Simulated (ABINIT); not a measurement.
The system is TePt.

```
Pt Te
1.0
     1.98157    1.14406    6.66103
    -1.98157    1.14406    6.66103
     0.00000   -2.28812    6.66103
Pt Te
2 2
Direct
  0.12967 0.12967 0.12967
  0.87033 0.87033 0.87033
  0.40200 0.40200 0.40200
  0.59800 0.59800 0.59800
```

Base run:

```yaml
Program: ABINIT 10.8.3 (patched build)
Functional: PBE
Potentials_or_basis: JTH PAW PBE v2.0
Cutoff: 435 eV
k_mesh: 8 × 8 × 8
Occupations: fermi-dirac, width 0.05 eV
Spin: no spin polarisation
Hubbard_terms: Pt d U = 8 eV
```

Its results: band gap on the k mesh none (metal or under the smearing width); pressure 4.4 GPa; largest force 0.660 eV/Å.

**Question.** The run is repeated on the same cell with these changes: hubbard terms from Pt d U = 8 eV to Pt d U = 2 eV. What comes out?

**Answer.** Band gap on the k mesh none (metal or under the smearing width); pressure 6.0 GPa; largest force 0.612 eV/Å.

Caveats: U without spin polarisation on a metal has little footing; the U is typed as a test and isn't derived for this compound.

Of two timed runs behind this (PBE+U single point; inputs of 4 atoms), the shorter took 4.1 min of wall time and the longer 5.6 min, on one thread of Arm Neoverse V1. Launch command: `abinit run.abi > log 2>&1`. The hosts were shared with other jobs.
